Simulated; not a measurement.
TaNi₃ (I4/mmm), the program, DFT, PBE, PAW with the program's default frozen-core files, scalar-relativistic.

Command: `dft run input.yaml --threads 2 --pin off --max-ram 6144MiB --backend cpu --events-out ev --progress --plain --runs-dir out`

```yaml
crystal:
  lattice:
    - [-1.8135, 1.8135, 3.7275]
    - [1.8135, -1.8135, 3.7275]
    - [1.8135, 1.8135, -3.7275]
  atoms:
    - { symbol: Ta, position: [0.0, 0.0, 0.0] }
    - { symbol: Ni, position: [0.75, 0.25, 0.5], spin: 0.123 }
    - { symbol: Ni, position: [0.25, 0.75, 0.5], spin: 0.123 }
    - { symbol: Ni, position: [0.5, 0.5, 0.0], spin: 0.124 }
magnetization:
  spin_polarized: true
  initial_magnetization: 0.37
  spin_locking: { lock_magnetization: hard }
kpoints:
  mp_grid: { grid: [11, 11, 11] }
scf:
  occupations: { method: fixed }
  max_iter: 100
  lower_state_search: "off"
hamiltonian:
  xc: pbe
  pseudopotentials: { kind: paw }
output:
  forces: true
  stress: true
  eigenvalues: true
```

How does this run end?

The program refused the input. Fixed occupations need whole electron counts in each spin channel, which a fractional held moment doesn't give.
```
Error: inconsistent input (scf.occupations.method, magnetization.initial_magnetization): a σ = 0 step fill (method: fixed, or a smearing width below the step floor) with lock_magnetization: hard fills the spin channels independently at N_up = (N_el + M)/2 = 33.685 and N_down = (N_el − M)/2 = 33.315 (N_el = 67, M = 0.37) — both must be integers for a σ = 0 step fill; set magnetization.initial_magnetization to an odd integer, or use a smearing method with a finite width, such as fermi_dirac
```

Cost: the run behind this (4 atoms in its input) lasted 0.07 s of wall time on 2 threads of AMD EPYC 7R43 (Zen 3), with a peak memory of 0.096 GiB. The host was shared, so the time is rough. The program was a development build.
